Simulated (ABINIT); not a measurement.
**Li2O in ABINIT: the effect of strain**

The system is Li2O.

```
CELL_PARAMETERS angstrom
0.00000 2.32685 2.32685
2.32685 0.00000 2.32685
2.32685 2.32685 0.00000
ATOMIC_POSITIONS crystal
O 0.00000 0.00000 0.00000
Li 0.25000 0.25000 0.25000
Li 0.75000 0.75000 0.75000
```

The cell comes from a database or a generator and needn't be the stable form of this composition.

The cell isn't the ideal one: biaxial strain of 0 %.

Alike in all runs:

* Program: ABINIT 10.8.3 (patched build)
* Task: single point
* Functional: PBE
* Potentials or basis: JTH PAW PBE v2.0
* Cutoff: 626 eV
* k mesh: 10 × 10 × 10
* Occupations: fermi-dirac, width 0.05 eV
* Spin: no spin polarisation
* Fine-grid cutoff: 1224.51 eV

Question: One run gave: gap on the mesh 4.99 eV; pressure 5.5 GPa. Which strain did it use?
A. biaxial minus 2 per cent
B. biaxial 4 per cent
C. biaxial minus 1 per cent
D. biaxial minus 4 per cent
E. biaxial 1 per cent

Answer: D.

| strain | gap on the mesh (eV) | pressure (GPa) |
| --- | --- | --- |
| biaxial 0 per cent | 4.93 | -1.7 |
| biaxial minus 4 per cent | 4.99 | 5.5 |
| biaxial minus 2 per cent | 4.97 | 1.6 |
| biaxial minus 1 per cent | 4.95 | -0.1 |
| biaxial 1 per cent | 4.85 | -3.1 |
| biaxial 2 per cent | 4.77 | -4.4 |
| biaxial 4 per cent | 4.47 | -6.7 |

A k mesh can miss the band edges.

Time and hardware: 7 timed runs behind this (PBE single point; inputs of 3 atoms) took 14 to 28 s of wall time each (median 27 s), on one thread of Arm Neoverse V2. Launch command: `abinit run.abi > log 2>&1`. The hosts were shared with other jobs.
